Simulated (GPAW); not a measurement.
# EuS (Fm-3m) in GPAW: settings compared

Aim: see how the results for EuS move with the level of theory and the settings. Levels: mBEEF, PBE. Tasks: band structure.

Program: GPAW 26.7.0. These are calculated values, not measurements. Logs are shortened: lines on timing, memory, paths and dates and some standing lists are left out, and cuts for length are marked. The log counts tension as positive stress, the text compression.

**The experiment to reproduce.**

From “Crystal-field mediated electronic transitions of EuS up to 35 GPa”, 2022, pmc:8786971, for a powder of EuS at 300 K: band gap 1.72 eV (optical).

How close the calculation comes is told below.

### 1 The structure

Symmetry: Fm-3m, No. 225, cubic system. The conventional cell has a = 5.957 Å, b = 5.957 Å, c = 5.957 Å, α = 90.00°, β = 90.00°, γ = 90.00°. Around Eu (site symmetry m-3m) lie 6 S at 2.98 Å. S (site symmetry m-3m) is surrounded by 6 Eu at 2.98 Å.

### 2 Band structure, mBEEF, collinear spin, ferromagnetic start, spin-orbit coupling

run.py

```python
import numpy as np
from ase.dft.bandgap import bandgap
from ase.io import read, write
from ase.units import GPa
from gpaw import GPAW, PW
from gpaw.spinorbit import soc_eigenstates

atoms = read('EuS.xyz')
atoms.set_initial_magnetic_moments([7.0, 0.0])

calc = GPAW(mode=PW(800),
            xc='mBEEF',
            kpts={'size': (6, 6, 6), 'gamma': True},
            occupations={'name': 'fermi-dirac', 'width': 0.05},
            nbands=25,
            convergence={'density': 1e-05, 'energy': 1e-05},
            maxiter=150,
            txt='gpaw.txt')
atoms.calc = calc
energy = atoms.get_potential_energy()
forces = atoms.get_forces()
stress = atoms.get_stress()
calc.write('gs.gpw')
write('result.traj', atoms)
print(f'Energy: {energy:.6f} eV')
print('Forces (eV/A):')
print(forces.round(4))
print('Stress (GPa):', (stress / GPa).round(3))
print('Moments:', calc.get_magnetic_moments().round(3))
print('Fermi level:', round(calc.get_fermi_level(), 4), 'eV')
print(f'Gap: {bandgap(calc)[0]:.4f} eV, direct: {bandgap(calc, direct=True)[0]:.4f} eV')

path = atoms.cell.bandpath('GXWKGLUWLK,UX', npoints=80, eps=1e-4)
bs_calc = calc.fixed_density(kpts=path, symmetry='off', nbands=39,
                             convergence={'bands': 'CBM+6.0', 'eigenstates': 1e-6}, txt='bands.txt')
bs = bs_calc.band_structure()
bs.write('bs.json')
print(f'Gap on the path: {bandgap(bs_calc)[0]:.4f} eV')

soc = soc_eigenstates(bs_calc, theta=0, phi=0, ignore_xc_potential=True)
np.savetxt('soc_bands.dat', soc.eigenvalues(), fmt='%.4f')
mesh = soc_eigenstates('gs.gpw', theta=0, phi=0, ignore_xc_potential=True)
np.savetxt('soc_mesh.dat', mesh.eigenvalues(), fmt='%.4f')
print('Fermi level with spin-orbit coupling:', round(mesh.fermi_level, 4), 'eV')
```

EuS.xyz

```xyz
2
Lattice="0.0000000000 2.9785000000 2.9785000000 2.9785000000 0.0000000000 2.9785000000 2.9785000000 2.9785000000 0.0000000000" Properties=species:S:1:pos:R:3 pbc="T T T"
Eu     0.0000000000      0.0000000000      0.0000000000
S      2.9785000000      2.9785000000      2.9785000000
```

Potentials or basis: GPAW PAW data sets (gpaw-data 1.2.1), pw.

On the command line:

```
$ OMP_NUM_THREADS=1 python run.py
```

gpaw.txt:

```text
__  _  _
 | _ |_)|_||  |
 |__||  | ||/\| - 26.7.0

Input parameters:
  mode=PW(ecut=800.0),
  convergence={'density': 1e-05, 'energy': 1e-05},
  kpts=MonkhorstPack(size=(6, 6, 6), gamma=True),
  maxiter=150,
  nbands=25,
  occupations=Occupations(name='fermi-dirac', width=0.05),
  xc=XC(name='mBEEF')

Diagonalizing LCAO Hamiltonian
Converting LCAO to pw mode

                S

       Eu

Atoms  # Å, Bohr magnetons
|   | symbol |        x |        y |        z |    initial magnetic moments |
|---|--------|----------|----------|----------|-----------------------------|
| 0 |     Eu | 0.000000 | 0.000000 | 0.000000 | ( 0.0000,  0.0000,  7.0000) |
| 1 |      S | 2.978500 | 2.978500 | 2.978500 | ( 0.0000,  0.0000,  0.0000) |

Unit cell  # Å
| periodic |        x |        y |        z |  lengths |    angles |
|----------|----------|----------|----------|----------|-----------|
|      yes | 0.000000 | 2.978500 | 2.978500 | 4.212235 | 60.000000 |
|      yes | 2.978500 | 0.000000 | 2.978500 | 4.212235 | 60.000000 |
|      yes | 2.978500 | 2.978500 | 0.000000 | 4.212235 | 60.000000 |

Number of symmetries: 48
Symmetry operations  # r_c * U_cc + t_c -> r_c
|    | kind |            matrix            |
|----|------|------------------------------|
|  0 |  σ   |  1, 0, 0,  1, 0,-1,  1,-1, 0 |
|  1 |  C2  |  1, 0, 0,  1,-1, 0,  1, 0,-1 |
|  2 |  E   |  1, 0, 0,  0, 1, 0,  0, 0, 1 |
|  3 |  σ   |  1, 0, 0,  0, 0, 1,  0, 1, 0 |
|  4 |  C4  |  1, 0,-1,  1, 0, 0,  1,-1, 0 |
|  5 |  S6  |  1, 0,-1,  1,-1, 0,  1, 0, 0 |
|  6 |  σ   |  1, 0,-1,  0, 1,-1,  0, 0,-1 |
|  7 |  C3  |  1, 0,-1,  0, 0,-1,  0, 1,-1 |
|  8 |  S6  |  1,-1, 0,  1, 0, 0,  1, 0,-1 |
|  9 |  C4  |  1,-1, 0,  1, 0,-1,  1, 0, 0 |
| 10 |  C3  |  1,-1, 0,  0,-1, 1,  0,-1, 0 |
| 11 |  σ   |  1,-1, 0,  0,-1, 0,  0,-1, 1 |
| 12 |  σ   |  0, 1, 0,  1, 0, 0,  0, 0, 1 |
| 13 |  C4  |  0, 1, 0,  0, 1,-1, -1, 1, 0 |
| 14 |  C3  |  0, 1, 0,  0, 0, 1,  1, 0, 0 |
| 15 |  S6  |  0, 1, 0, -1, 1, 0,  0, 1,-1 |
| 16 |  C2  |  0, 1,-1,  1, 0,-1,  0, 0,-1 |
| 17 |  σ   |  0, 1,-1,  0, 1, 0, -1, 1, 0 |
| 18 |  S4  |  0, 1,-1,  0, 0,-1,  1, 0,-1 |
| 19 |  C4  |  0, 1,-1, -1, 1, 0,  0, 1, 0 |
| 20 |  C3  |  0, 0, 1,  1, 0, 0,  0, 1, 0 |
| 21 |  σ   |  0, 0, 1,  0, 1, 0,  1, 0, 0 |
| 22 |  S6  |  0, 0, 1,  0,-1, 1, -1, 0, 1 |
| 23 |  C4  |  0, 0, 1, -1, 0, 1,  0,-1, 1 |
| 24 |  S4  |  0, 0,-1,  1, 0,-1,  0, 1,-1 |
| 25 |  C3  |  0, 0,-1,  0, 1,-1,  1, 0,-1 |
| 26 |  C2  |  0, 0,-1,  0,-1, 0, -1, 0, 0 |
| 27 |  S6  |  0, 0,-1, -1, 0, 0,  0,-1, 0 |
| 28 |  S4  |  0,-1, 1,  1,-1, 0,  0,-1, 0 |
| 29 |  C4  |  0,-1, 1,  0, 0, 1, -1, 0, 1 |
| 30 |  C2  |  0,-1, 1,  0,-1, 0,  1,-1, 0 |
| 31 |  σ   |  0,-1, 1, -1, 0, 1,  0, 0, 1 |
| 32 |  C3  |  0,-1, 0,  1,-1, 0,  0,-1, 1 |
| 33 |  S6  |  0,-1, 0,  0, 0,-1, -1, 0, 0 |
| 34 |  S4  |  0,-1, 0,  0,-1, 1,  1,-1, 0 |
| 35 |  C2  |  0,-1, 0, -1, 0, 0,  0, 0,-1 |
| 36 |  C2  | -1, 1, 0,  0, 1, 0,  0, 1,-1 |
| 37 |  S6  | -1, 1, 0,  0, 1,-1,  0, 1, 0 |
| 38 |  S4  | -1, 1, 0, -1, 0, 1, -1, 0, 0 |
| 39 |  C3  | -1, 1, 0, -1, 0, 0, -1, 0, 1 |
| 40 |  S6  | -1, 0, 1,  0, 0, 1,  0,-1, 1 |
| 41 |  C2  | -1, 0, 1,  0,-1, 1,  0, 0, 1 |
| 42 |  C3  | -1, 0, 1, -1, 1, 0, -1, 0, 0 |
| 43 |  S4  | -1, 0, 1, -1, 0, 0, -1, 1, 0 |
| 44 |  C2  | -1, 0, 0,  0, 0,-1,  0,-1, 0 |
| 45 |  i   | -1, 0, 0,  0,-1, 0,  0, 0,-1 |
| 46 |  σ   | -1, 0, 0, -1, 1, 0, -1, 0, 1 |
| 47 |  C2  | -1, 0, 0, -1, 0, 1, -1, 1, 0 |

BZ-sampling:
  Number of BZ points: 216
  Number of IBZ points: 16

  Monkhorst-Pack size: [6, 6, 6]
  Monkhorst-Pack shift: [0.08333333333333333, 0.08333333333333333, 0.08333333333333333]

K-points  # in reciprocal-cell coordinates
|     |                                coordinates |     weight |
|-----|--------------------------------------------|------------|
|   0 | (  0.00000000,   0.00000000,   0.00000000) | 0.00462963 |
|   1 | (  0.16666667,   0.16666667,   0.00000000) | 0.02777778 |
|   2 | (  0.16666667,   0.16666667,   0.16666667) | 0.03703704 |
|   3 | (  0.33333333,   0.16666667,   0.16666667) | 0.05555556 |
|   4 | (  0.33333333,   0.33333333,  -0.33333333) | 0.05555556 |
|   5 | (  0.33333333,   0.33333333,   0.00000000) | 0.02777778 |
|   6 | (  0.33333333,   0.33333333,   0.16666667) | 0.11111111 |
|   7 | (  0.33333333,   0.33333333,   0.33333333) | 0.03703704 |
|   8 | (  0.50000000,   0.33333333,  -0.33333333) | 0.11111111 |
|   9 | (  0.50000000,   0.33333333,  -0.16666667) | 0.05555556 |
| ... |                                            |            |
|  15 | (  0.50000000,   0.50000000,   0.50000000) | 0.01851852 |

Plane wave coefficients: 2733
Cutoff: 800.0 eV

Spin-components: 2 (collinear spins)
Bands:           25
Projectors:      13
Spin-degeneracy: 1
Datatype:        complex128

Parallelization:
  kpt:    1
  domain: 1
  band:   1

Density:
  Valence electrons: 23.0
  Components: 2
  Grid points: [28 28 28]
  Charge: 0.0  # |e|

Potential:
  Grid points: [28 28 28]

species:
  Eu:
    name:    Europium
    Z:       63.0
    valence: 17
    core:    46
    charge:  0.0  # [|e|]
    compensation charges:
      type: gauss
      rc: 0.35  # [Å]
      lmax: 2
    cutoffs:
      filter: 1.17  # [Å]
      core: 1.91  # [Å]
    projectors
    | kind |    occ | energy [eV] | rcut [Å] |
    |------|--------|-------------|----------|
    |   5s |  2.000 |     -44.666 |    1.164 |
    |   6s |  2.000 |      -3.623 |    1.164 |
    |   5p |  6.000 |     -23.775 |    1.164 |
    |   6p |  0.000 |      -1.197 |    1.164 |
    |   5d |  0.000 |      -1.557 |    1.164 |
    |   4f |  7.000 |      -2.712 |    1.164 |
    |    d |        |      25.654 |    1.164 |
    |    f |        |      24.500 |    1.164 |

    Using partial waves for Eu as LCAO basis

  S:
    name:    Sulfur
    Z:       16.0
    valence: 6
    core:    10
    charge:  0.0  # [|e|]
    compensation charges:
      type: gauss
      rc: 0.24  # [Å]
      lmax: 2
    cutoffs:
      filter: 1.77  # [Å]
      core: 1.66  # [Å]
    projectors
    | kind |    occ | energy [eV] | rcut [Å] |
    |------|--------|-------------|----------|
    |   3s |  2.000 |     -17.254 |    0.974 |
    |   3p |  4.000 |      -7.008 |    0.979 |
    |    s |        |       9.957 |    0.974 |
    |    p |        |      20.203 |    0.979 |
    |    d |        |       0.000 |    0.900 |

    Using partial waves for S as LCAO basis

Reference energy: -305938.431509  # eV

eigensolver:
  PPCG
  Converge bands: occupied
  niter=2

density mixing:
  MSR1-Mixer
  Pratt-step length: 0.05
  Maximum mixing coefficient: 0.75
  Old densities: 10
  SVD Regularization: 0.005
  Good broyden scale: 1.0
  Trust region scale: 1.0
  Backstep threshold: 4.0
  History deletion threshold: 6.0
  Fourier metric: weight=20.0, sigma=0.015

occupation numbers:
  Fermi-Dirac:
    width: 0.0500  # eV

poisson solver:
  ecut: 6400.0  # eV

xc functional:
  name: mBEEF with 2 nearest neighbor stencil

convergence criteria:
- Maximum integral of absolute [dens]ity change: 1e-05 electrons / valence electron
- Maximum [total energy] change in last 3 cyles: 1e-05 eV / valence electron
- Maximum integral of absolute [eigenst]ate change: 4e-08 eV^2 / valence electron
maximum number of iterations: 150

SCF iterations
|iter     | |      energy | eigst |  dens |  magmom |
|---------|-|-------------|-------|-------|---------|
|iter:   1| | -260.108723 | -0.33 |       |  +7.0100|
|iter:   2| | -243.754192 | -0.54 | -0.97 |  +6.9921|
|iter:   3| | -243.647777 | -2.25 | -1.07 |  +6.9926|
|iter:   4| | -243.533716 | -2.22 | -1.11 |  +6.9946|
|iter:   5| | -243.565680 | -2.08 | -1.30 |  +6.9976|
|iter:   6| | -243.618090 | -2.81 | -1.52 |  +7.0017|
|iter:   7| | -243.645477 | -2.56 | -1.59 |  +7.0120|
|iter:   8| | -243.656340 | -2.87 | -2.00 |  +7.0094|
|iter:   9| | -243.656063 | -4.65 | -2.35 |  +7.0041|
|iter:  10| | -243.655429 | -4.23 | -2.45 |  +6.9922|
|iter:  11| | -243.655304 | -5.38 | -2.84 |  +6.9933|
|iter:  12| | -243.655088 | -4.95 | -3.00 |  +6.9978|
|iter:  13| | -243.655101c| -6.43 | -3.61 |  +6.9992|
|iter:  14| | -243.655095c| -6.14 | -3.86 |  +7.0001|
|iter:  15| | -243.655096c| -8.23c| -4.39 |  +7.0001|
|iter:  16| | -243.655095c| -8.21c| -4.71 |  +7.0000|
|iter:  17| | -243.655096c| -8.48c| -5.41c|  +7.0000|

Converged in 17 steps
Energy contributions relative to reference atoms: (reference = -305938.431509)

Energy contributions:
  Kinetic:          60.836663
  Coulomb:         -54.609711
  Zero:             -0.346327
  External:          0.000000
  Xc:             -249.532986
  Entropy:          -0.005470
  Spinorbit:         0.000000
  ----------------------------
  Free energy:    -243.657830
  Extrapolated:   -243.655096

dipole moment: (-32.713406, -32.713406, -32.713406)  # |e|*Ang

Total magnetic moment: (0.000000, 0.000000, 6.999990)

Local magnetic moments
|        x |        y |         z |
|----------|----------|-----------|
| 0.000000 | 0.000000 |  6.700540 |  # Eu   0
| 0.000000 | 0.000000 | -0.079530 |  # S    1

Fermi level: 7.736
Eigenvalues  # (at kpt = [0.000, 0.000, 0.000])
| band index |      eig [eV] | occ [0-1] |      eig [eV] | occ [0-1] |
|------------|---------------|-----------|---------------|-----------|
|          0 |       -33.955 |     1.000 |       -31.187 |     1.000 |
|        ... |               |           |               |           |
|          4 |        -6.498 |     1.000 |        -6.530 |     1.000 |
|          5 |         4.757 |     1.000 |         4.865 |     1.000 |
|          6 |         4.757 |     1.000 |         4.865 |     1.000 |
|          7 |         4.757 |     1.000 |         4.865 |     1.000 |
|          8 |         7.259 |     1.000 |        10.244 |     0.000 |
|          9 |         7.408 |     0.999 |        10.244 |     0.000 |
|         10 |         7.408 |     0.999 |        10.244 |     0.000 |
|         11 |         7.408 |     0.999 |        10.272 |     0.000 |
|         12 |         7.711 |     0.620 |        11.157 |     0.000 |
|         13 |         7.711 |     0.620 |        11.157 |     0.000 |
|         14 |         7.711 |     0.620 |        13.016 |     0.000 |
|         15 |         9.211 |     0.000 |        13.739 |     0.000 |
|         16 |         9.211 |     0.000 |        13.739 |     0.000 |
|         17 |         9.211 |     0.000 |        13.739 |     0.000 |
|         18 |         9.326 |     0.000 |        13.892 |     0.000 |
|        ... |               |           |               |           |
|         24 |        20.690 |     0.000 |        21.652 |     0.000 |

No gap
No difference between direct/indirect transitions

Forces  # eV/Ang
|       x |        y |        z |
|---------|----------|----------|
| 0.00000 | -0.00000 | -0.00000 |  # Eu   0
| 0.00000 |  0.00000 | -0.00000 |  # S    1

Stress tensor  # eV/Ang^3
|        x |        y |        z |
|----------|----------|----------|
| 0.002529 | 0.000000 | 0.000000 |
| 0.000000 | 0.002529 | 0.000000 |
| 0.000000 | 0.000000 | 0.002529 |

# Writing to gs.gpw (mode='')
```

It took 8.5 min on 1 thread of Intel Xeon Platinum 8488C (Sapphire Rapids), shared host; peak memory 1.5 GiB.

What came out:

```yaml
Free_energy: -243.6578 eV
Pressure: -0.4 GPa
Band_gap_along_the_path: none (metal or under the smearing width)
Net_moment: 7.00 μB per cell
Site_moments: Eu +6.70; S -0.08 μB
```

Levels at the corners of the path, in eV from the Fermi level:
```
point  band 19  band 20  band 21  band 22  band 23  band 24  band 25  band 26  band 27  band 28
    Γ    -0.48    -0.34    -0.18    -0.15     0.04     1.32     1.35     1.39     1.47     2.10
    X    -0.57    -0.50    -0.41    -0.29    -0.23    -0.22     0.39     3.23     3.73     4.53
    W    -0.58    -0.53    -0.40    -0.33    -0.24     2.17     2.17     2.81     2.81     3.86
    K    -0.59    -0.53    -0.42    -0.33    -0.22     1.03     1.68     3.92     4.29     4.30
    Γ    -0.48    -0.34    -0.18    -0.15     0.04     1.32     1.35     1.39     1.47     2.10
    L    -0.63    -0.51    -0.43    -0.33    -0.24     3.47     3.52     3.60     3.88     3.92
    U    -0.61    -0.51    -0.41    -0.30    -0.24     1.03     1.68     3.92     4.22     4.37
    W    -0.58    -0.53    -0.40    -0.33    -0.24     2.17     2.17     2.81     2.81     3.86
    L    -0.63    -0.51    -0.43    -0.33    -0.24     3.47     3.52     3.60     3.88     3.92
    K    -0.59    -0.53    -0.42    -0.33    -0.22     1.03     1.68     3.92     4.29     4.30
    U    -0.61    -0.51    -0.41    -0.30    -0.24     1.03     1.68     3.92     4.22     4.37
    X    -0.57    -0.50    -0.41    -0.29    -0.23    -0.22     0.39     3.23     3.73     4.53
```

Caveat: one-centre terms of the f shell are cut off; spin-orbit coupling was added after a scalar SCF, so levels and gaps hold it while energy, forces, pressure and moments don't; this program's spin-orbit splittings come out too wide for heavy elements; the PAW data sets were made with another functional, which shifts forces and pressure a little; a cell with one magnetic atom can't hold antiferromagnetic order, which such compounds often take; without U or exact exchange the f levels are misplaced, which can close gaps and shift moments and volumes. The state reached can hang on the start; a lower one may exist.

### 3 Band structure, PBE, collinear spin, ferromagnetic start, spin-orbit coupling

run.py, as its differences from that of step 2:

```diff
@@ -7,3 +7,3 @@
 
-atoms = read('EuS.xyz')
+atoms = read('EuS.cif')
 atoms.set_initial_magnetic_moments([7.0, 0.0])
@@ -11,3 +11,3 @@
 calc = GPAW(mode=PW(800),
-            xc='mBEEF',
+            xc='PBE',
             kpts={'size': (6, 6, 6), 'gamma': True},
@@ -32,3 +32,3 @@
 
-path = atoms.cell.bandpath('GXWKGLUWLK,UX', npoints=80, eps=1e-4)
+path = atoms.cell.bandpath('GXWKGLUWLK,UX', npoints=60, eps=1e-4)
 bs_calc = calc.fixed_density(kpts=path, symmetry='off', nbands=39,
@@ -39,5 +39,5 @@
 
-soc = soc_eigenstates(bs_calc, theta=0, phi=0, ignore_xc_potential=True)
+soc = soc_eigenstates(bs_calc, theta=90, phi=0)
 np.savetxt('soc_bands.dat', soc.eigenvalues(), fmt='%.4f')
-mesh = soc_eigenstates('gs.gpw', theta=0, phi=0, ignore_xc_potential=True)
+mesh = soc_eigenstates('gs.gpw', theta=90, phi=0)
 np.savetxt('soc_mesh.dat', mesh.eigenvalues(), fmt='%.4f')
```

EuS.cif

```cif
data_EuS
_cell_length_a 4.21223510
_cell_length_b 4.21223510
_cell_length_c 4.21223510
_cell_angle_alpha 60.00000000
_cell_angle_beta 60.00000000
_cell_angle_gamma 60.00000000
_space_group_name_H-M_alt 'P1'
_space_group_name_Hall 'P 1'
_space_group_IT_number 1
loop_
_space_group_symop_operation_xyz
'x,y,z'
loop_
_atom_site_label
_atom_site_type_symbol
_atom_site_symmetry_multiplicity
_atom_site_Wyckoff_symbol
_atom_site_fract_x
_atom_site_fract_y
_atom_site_fract_z
_atom_site_occupancy
Eu1 Eu 1 a 0.0000000000 0.0000000000 0.0000000000 1
S1 S 1 a 0.5000000000 0.5000000000 0.5000000000 1
```

Potentials or basis: GPAW PAW data sets (gpaw-data 1.2.1), pw.

On the command line:

```
$ OMP_NUM_THREADS=1 python run.py
```

Wall time 2.1 min (1 thread of Intel Xeon Platinum 8488C (Sapphire Rapids), shared host); peak memory 0.6 GiB.

Results (log left out):

- Free energy: -18.3550 eV
- Pressure: -2.5 GPa
- Band gap along the path: none (metal or under the smearing width)
- Net moment: 6.97 μB per cell
- Site moments: Eu +6.61; S -0.06 μB

Levels at the corners of the path, in eV from the Fermi level:
| point | band 21 | band 22 | band 23 | band 24 | band 25 | band 26 |
| --- | --- | --- | --- | --- | --- | --- |
| Γ | -0.17 | -0.02 | 0.07 | 0.69 | 0.94 | 0.97 |
| X | -0.41 | -0.36 | -0.27 | -0.24 | -0.03 | 2.98 |
| W | -0.38 | -0.27 | -0.21 | 1.79 | 1.80 | 2.11 |
| K | -0.38 | -0.29 | -0.19 | 0.69 | 1.02 | 3.53 |
| Γ | -0.17 | -0.02 | 0.07 | 0.69 | 0.94 | 0.97 |
| L | -0.36 | -0.30 | -0.20 | 2.71 | 2.81 | 3.12 |
| U | -0.38 | -0.29 | -0.19 | 0.69 | 1.02 | 3.53 |
| W | -0.38 | -0.27 | -0.21 | 1.79 | 1.80 | 2.11 |
| L | -0.36 | -0.30 | -0.20 | 2.71 | 2.81 | 3.12 |
| K | -0.38 | -0.29 | -0.19 | 0.69 | 1.02 | 3.53 |
| U | -0.38 | -0.29 | -0.19 | 0.69 | 1.02 | 3.53 |
| X | -0.41 | -0.36 | -0.27 | -0.24 | -0.03 | 2.98 |

Caveat: one-centre terms of the f shell are cut off; spin-orbit coupling was added after a scalar SCF, so levels and gaps hold it while energy, forces, pressure and moments don't; this program's spin-orbit splittings come out too wide for heavy elements; a cell with one magnetic atom can't hold antiferromagnetic order, which such compounds often take; without U or exact exchange the f levels are misplaced, which can close gaps and shift moments and volumes. The state reached can hang on the start; a lower one may exist.

### 4 Against experiment

Step 2. Against the measured gap of EuS, 1.72 eV (optical; 300 K; powder; “Crystal-field mediated electronic transitions of EuS up to 35 GPa”, 2022, pmc:8786971), the calculated 0.00 eV is off by -1.72 eV. So large a miss can be the level of theory's own, or it may mean another phase, state or a wrong row. The value is that of mBEEF, without temperature or zero-point motion. The run's magnetic order (collinear spin, ferromagnetic start, spin-orbit coupling) needn't be the measured crystal's.

Step 3. A measured gap of EuS is 1.72 eV (optical; 300 K; powder; “Crystal-field mediated electronic transitions of EuS up to 35 GPa”, 2022, pmc:8786971); the calculated 0.00 eV misses it by -1.72 eV. So large a miss can be the level of theory's own, or it may mean another phase, state or a wrong row. The value is that of PBE, without temperature or zero-point motion. Semilocal functionals fall short of measured gaps as a rule. The run's magnetic order (collinear spin, ferromagnetic start, spin-orbit coupling) needn't be the measured crystal's.
